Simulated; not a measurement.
RbAu (Pm-3m): phonons

Computed with PBEsol, all-electron LAPW, scalar-relativistic; not a measurement.

The cell comes from a PAW relaxation under the same functional.

Command line:

```sh
dft run input.yaml --threads 1 --pin off --max-ram 3072MiB --backend cpu --events-out ev --progress --plain --runs-dir out
```

Input file:

```yaml
crystal:
  lattice:
    - [4.0232474111, 0.0, 0.0]
    - [0.0, 4.0232474111, 0.0]
    - [0.0, 0.0, 4.0232474111]
  atoms:
    - { symbol: Rb, position: [0.5, 0.5, 0.5] }
    - { symbol: Au, position: [0.0, 0.0, 0.0] }
kpoints:
  mp_grid: { grid: [10, 10, 10] }
scf:
  occupations: { method: fermi_dirac, width: 0.1 }
hamiltonian:
  xc: pbesol
  pseudopotentials: { kind: all_electron, lapw: { basis_error: 0.001 } }
phonons:
  qmesh: [2, 2, 2]
  qpath:
    path:
      - [0.0, 0.0, 0.0]
      - [0.0, 0.5, 0.0]
      - [0.5, 0.5, 0.0]
      - [0.0, 0.0, 0.0]
      - [0.5, 0.5, 0.5]
      - [0.0, 0.5, 0.0]
      - [0.5, 0.5, 0.5]
      - [0.5, 0.5, 0.0]
    npoints: 6
  temperatures: { t_min: 0, t_max: 1000, t_step: 100 }
```

Output (shortened where marked):

```
Warning: RAYON_NUM_THREADS=1 ignored (pool sized by the plan → 1); use --threads N
LAPW: plane waves up to 6.201 Å⁻¹, error target 1.0e-3 eV per atom; small_component_spin mean_spin; Rb in spheres of 1.575 Å, 25 of its electrons in bands, Dirac shells []; Au in spheres of 1.805 Å, 33 of its electrons in bands, ...
Engine: dft, aarch64-unknown-linux-gnu
Pseudopotentials: kind: all_electron
Pseudopotential: Rb, LAPW, valence charge 25, lapw/all_electron/scalar/gaussian/Rb, Koelling and Harmon's equation, gaussian nucleus
Pseudopotential: Au, LAPW, valence charge 33, lapw/all_electron/scalar/gaussian/Au, Koelling and Harmon's equation, gaussian nucleus
Functional definition: PBEsol
  exchange = pbesol_x
  correlation = pbesol_c
Crystal: 4 atoms, lattice volume = 130.245 Å³
Basis set: ecut = 146.50978101003514 eV, 519 PW (Γ), FFT grids on a1, a2, a2+a3, exchange–correlation at level 2
Bands: 70, of which v1, the nominal top of the filled ones, is band 58 counted from 1 (57 counted from 0)
Symmetry: 32 space group operations
k-points: 72 of 500
Non-local potential: Rb, projectors of the file, none
Non-local potential: Au, projectors of the file, none
Initial density: superposition of atomic densities (chi_scale 0.1, normalization cell, long waves kept (reshape's long-wave potential 0.00 eV rms))
Initial wavefunctions: plane waves of lowest kinetic energy (no species holds an atomic orbital)
Functional: x = pbesol(κ = 0.804, μ = 0.12345679012345678), c = pbesol(β = 0.046)
iter 1 solved again at ethr=1.11e-4 eV; its pass at ethr=1.00e-1 eV (dr2=1.28e-1 eV) is discarded
SCF iter   1: F=—  HF=-1196310.523891 eV  |F-HF|=—  |Δ(HF+E_count)|=         —  Δρ=5.80e-3  dr2=1.28e-1  ethr=1.11e-4  ⟨swp⟩=3.0  Hψ=30615  notcnv=0
preconditioner: auto → Resta (q_TF=auto, 2.676 Å⁻¹)  ε∞=4.4  [insulator: Δε(μ)=0.397 eV  Ē_g=10.620 eV  σ=0.100 eV  W_gap=0.71  n_scr=38 (ndim 8)  ℏωp=19.5 eV  f_vac=0.185  D(μ)=0.06/eV (n_scr^D=0)  ε∞_Penn≈4.4]
SCF iter   2: F=—  HF=-1196310.422193 eV  |F-HF|=—  |Δ(HF+E_count)|=   1.02e-1  Δρ=6.69e-3  dr2=1.79e-1  ethr=1.11e-4  ⟨swp⟩=3.0  Hψ=15804  notcnv=0
preconditioner: auto → none  [metal: Δε(μ)=0.414 eV  Ē_g=11.018 eV  σ=0.100 eV  W_gap=0.50  n_scr=38 (ndim 8)  ℏωp=19.5 eV  f_vac=0.183  D(μ)=0.04/eV (n_scr^D=0)]
SCF iter   3: F=—  HF=-1196310.313004 eV  |F-HF|=—  |Δ(HF+E_count)|=   1.09e-1  Δρ=2.51e-3  dr2=2.39e-2  ethr=1.11e-4  ⟨swp⟩=2.0  Hψ=15874  notcnv=0
SCF iter   4: F=—  HF=-1196310.309002 eV  |F-HF|=—  |Δ(HF+E_count)|=   4.00e-3  Δρ=8.21e-4  dr2=2.50e-3  ethr=2.06e-5  ⟨swp⟩=2.2  Hψ=15624  notcnv=0
iter 5 solved again at ethr=4.23e-8 eV; its pass at ethr=2.15e-6 eV (dr2=4.91e-5 eV) is discarded
SCF iter   5: F=—  HF=-1196310.309452 eV  |F-HF|=—  |Δ(HF+E_count)|=   4.50e-4  Δρ=1.36e-4  dr2=4.91e-5  ethr=4.23e-8  ⟨swp⟩=2.0  Hψ=25855  notcnv=0
SCF iter   6: F=—  HF=-1196310.309505 eV  |F-HF|=—  |Δ(HF+E_count)|=   5.37e-5  Δρ=2.26e-5  dr2=7.69e-7  ethr=4.23e-8  ⟨swp⟩=3.0  Hψ=15990  notcnv=0
SCF iter   7: F=—  HF=-1196310.309517 eV  |F-HF|=—  |Δ(HF+E_count)|=   1.21e-5  Δρ=1.89e-6  dr2=4.70e-9  ethr=6.63e-10  ⟨swp⟩=3.0  Hψ=16680  notcnv=0
[... 98 lines left out ...]
SCF iter   1: F=—  HF=-1196310.309432 eV  |F-HF|=—  |Δ(HF+E_count)|=         —  Δρ=4.58e-5  dr2=6.57e-6  ethr=5.88e-9  ⟨swp⟩=6.2  Hψ=34191  notcnv=0
preconditioner: auto → Resta (q_TF=auto, 2.676 Å⁻¹)  ε∞=4.2  [insulator: Δε(μ)=0.449 eV  Ē_g=10.859 eV  σ=0.100 eV  W_gap=0.76  n_scr=50 (ndim 8)  ℏωp=19.5 eV  f_vac=0.202  D(μ)=0.06/eV (n_scr^D=0)  ε∞_Penn≈4.2]
SCF iter   2: F=—  HF=-1196310.309435 eV  |F-HF|=—  |Δ(HF+E_count)|=   2.86e-6  Δρ=1.82e-5  dr2=1.04e-6  ethr=5.66e-9  ⟨swp⟩=2.0  Hψ=12538  notcnv=0
SCF iter   3: F=—  HF=-1196310.309435 eV  |F-HF|=—  |Δ(HF+E_count)|=   1.35e-7  Δρ=9.87e-6  dr2=3.35e-7  ethr=8.99e-10  ⟨swp⟩=2.0  Hψ=12538  notcnv=0
iter 4 solved again at ethr=1.11e-11 eV; its pass at ethr=2.89e-10 eV (dr2=1.28e-8 eV) is discarded
SCF iter   4: F=—  HF=-1196310.309435 eV  |F-HF|=—  |Δ(HF+E_count)|=   4.75e-8  Δρ=1.86e-6  dr2=1.28e-8  ethr=1.11e-11  ⟨swp⟩=2.0  Hψ=20806  notcnv=0
SCF iter   5: F=—  HF=-1196310.309435 eV  |F-HF|=—  |Δ(HF+E_count)|=   1.30e-8  Δρ=7.16e-7  dr2=1.33e-9  ethr=1.11e-11  ⟨swp⟩=2.2  Hψ=12548  notcnv=0
SCF iter   6: F=-1196310.309435 eV  HF=-1196310.309435 eV  |F-HF|=4.66e-10  |Δ(HF+E_count)|=   9.78e-9  Δρ=4.22e-7  dr2=3.11e-10  ethr=1.01e-11 (applied; sched 1.15e-12)  ⟨swp⟩=2.0  Hψ=12538  notcnv=0
SCF 9 converged in 6 iterations: F = -1196310.309435 eV  dr2 = 3.11e-10
SCF converged after 9 iterations
Free energy (F): -1196310.309518 eV
Harris-Foulkes:  -1196310.309518 eV  (|F-HF|=4.66e-10)
Internal energy: -1196310.307233 eV  (E = F + TS)
E sigma→0 (E₀):  -1196310.308375 eV
Entropy (-TS):   -0.002284 eV (-0.571 meV/atom)
Fermi energy:    9.745014 eV
--- Per-component energies (eV) ---
  E_band       = -7025.108591
  E_kinetic    = 1345297.254729
  E_xc         = -24928.405305
  E_electrostatic = -2516679.156657  (all electrons and nuclei)
  E_smearing   = -0.002284  (= −TS)
  E_closure    = 0.000000  (closes the sum)
  Σ components = -1196310.309518   (vs F -1196310.309518, Δ=0.00e0)
  Basis errors (estimates in eV, not in F): energy 3.5e-4 per atom: plane waves 3.4e-4 (1.7e-4 summed), levels above the bands 1.1e-39, relativity 1.9e-8, radial functions 8.7e-6, core shells 8.4e-7; eigenvalues (radial functions ...
--- Forces (eV/Å), atoms counted from 1 ---
  atom   1  Rb     0.00000000     0.00000000     0.00000000
  atom   2  Au    -0.00000000     0.00000000     0.00000000
  atom   3  Rb    -0.00000000     0.00000000     0.00000000
  atom   4  Au    -0.00000000    -0.00000000     0.00000000
  max |Σ_I F_I| component: 1.55e-30 eV/Å
--- Phonons: 6 displaced members + 3 references (amplitude of the first 0.01 Å, Σ member SCF iterations 41) ---
  ASR residual: 4.055e-4 → 0.000e0 eV/Å²; symmetrization residual: 1.395e-4 eV/Å²
  largest component of a force at the reference: 1.3e-30 eV/Å
  ASR residual per site (eV/Å²): 4.05e-4 1.15e-4
  Γ frequencies (cm⁻¹): 0.00 0.00 0.00 73.87 73.87 73.87
--- Phonons (by wavevector): 4 wavevectors in 3 supercells ---
  supercell 1 (2 cells, vectors [1, 0, 0], [0, 1, -1], [0, 0, 2] in multiples of the cell's): 2 displaced members by 0.01 Å; free energy -1196310.309518 eV; taken off its force constants: by the sum rule 1.0e-4, by the ...
  symmetry images taken by strict's conditions (phonons.symmetry_images: auto; settled by no image being taken that strict refuses)
  supercell 2 (2 cells, vectors [1, 0, 0], [0, 1, 0], [0, 0, 2] in multiples of the cell's): 2 displaced members by 0.01 Å; free energy -1196310.309518 eV; taken off its force constants: by the sum rule 4.1e-4, by the ...
  symmetry images taken by strict's conditions (phonons.symmetry_images: auto; settled by no image being taken that strict refuses)
  supercell 3 (2 cells, vectors [0, 1, -1], [-1, 1, 0], [0, 0, 2] in multiples of the cell's): 2 displaced members by 0.01 Å; free energy -1196310.309518 eV; taken off its force constants: by the sum rule 4.3e-4, by the ...
  symmetry images taken by strict's conditions (phonons.symmetry_images: auto; settled by no image being taken that strict refuses)
  q = [0.0000, 0.0000, 0.0000] (star 1, supercell 1; hermiticity 0.00e0, symmetrization 3.77e-5): -0.00 0.00 0.00 73.87 73.87 73.87
  q = [0.0000, 0.0000, -0.5000] (star 3, supercell 2; hermiticity 1.06e-16, symmetrization 1.31e-16): 36.59 41.48 41.48 59.97 59.97 98.00
  q = [0.0000, -0.5000, -0.5000] (star 3, supercell 1; hermiticity 8.97e-17, symmetrization 8.16e-16): 7.33 7.33 40.59 57.85 86.76 86.76
  q = [-0.5000, -0.5000, -0.5000] (star 1, supercell 3; hermiticity 8.88e-17, symmetrization 5.38e-16): 31.78 31.78 31.78 81.80 81.80 81.80
  joined force constants: q→R imaginary residual 2.10e-17
  density of states and harmonic sums: on the 16×16×16 q-mesh, interpolated from the force constants of a 2×2×2 supercell (no non-analytic term)
  largest difference from the sums on the solved wave vectors: F 6.40e-2 eV, S 9.63e-5 and C_V 3.23e-5 eV/K
```

Self-consistency was reached.

Harmonic thermodynamics:

Harmonic phonons of a crystal by Kohn-Sham DFT at the given cell, standard atomic masses, acoustic sum rule imposed; negative wavenumbers are unstable modes; sums over wave vectors interpolated from the q mesh.

```
Zero point energy : 9.816 meV/atom
```

```csv
temperature (K),phonon heat capacity (k_B/atom),phonon entropy (k_B/atom),phonon free energy (meV/atom)
100,2.832,4.332,-9.98
200,2.956,6.347,-56.92
300,2.98,7.551,-117.2
400,2.989,8.409,-186.1
500,2.993,9.077,-261.5
600,2.995,9.623,-342.2
700,2.996,10.08,-427.1
800,2.997,10.48,-515.8
900,2.997,10.84,-607.7
1000,2.998,11.15,-702.5
```

**Phonons on the q mesh**

One row a degenerate set, branches counted upwards.

- Unstable phonons: no

| point | q a (r.l.u.) | q b (r.l.u.) | q c (r.l.u.) | branch | phonon wavenumber (cm⁻¹) | degeneracy |
| --- | --- | --- | --- | --- | --- | --- |
| Gamma | 0 | 0 | 0 | 4 | 73.9 | 3 |
| X | 0.5 | 0 | 0 | 1 | 36.6 | 1 |
| X | 0.5 | 0 | 0 | 2 | 41.5 | 2 |
| X | 0.5 | 0 | 0 | 4 | 60 | 2 |
| X | 0.5 | 0 | 0 | 6 | 98 | 1 |
| M | 0.5 | 0.5 | 0 | 1 | 7.3 | 2 |
| M | 0.5 | 0.5 | 0 | 3 | 40.6 | 1 |
| M | 0.5 | 0.5 | 0 | 4 | 57.8 | 1 |
| M | 0.5 | 0.5 | 0 | 5 | 86.8 | 2 |
| R | 0.5 | 0.5 | 0.5 | 1 | 31.8 | 3 |
| R | 0.5 | 0.5 | 0.5 | 4 | 81.8 | 3 |

**Zone-centre phonons**

Optical zone-centre levels upwards with Mulliken labels, activity, and the element with most of the kinetic energy.

```
Point group : m-3m
```

```
number  phonon wavenumber (cm⁻¹)  label  infrared  raman  lead element
     1                      73.9    T1u       yes     no            Rb
```

Keep in mind: the gap is closed or tiny at this level, so small that the run used smearing; responses move with mesh and smearing; no spin-orbit coupling on heavy atoms; a very soft zone-boundary mode, near an instability or sensitive to the mesh; no LO-TO term in the interpolation; coarse q mesh; activity by symmetry alone, a metal screens infrared modes.

Time and hardware: 26 min on 1 thread of Arm Neoverse V2, with other jobs on the host, peak memory 1.4 GiB.
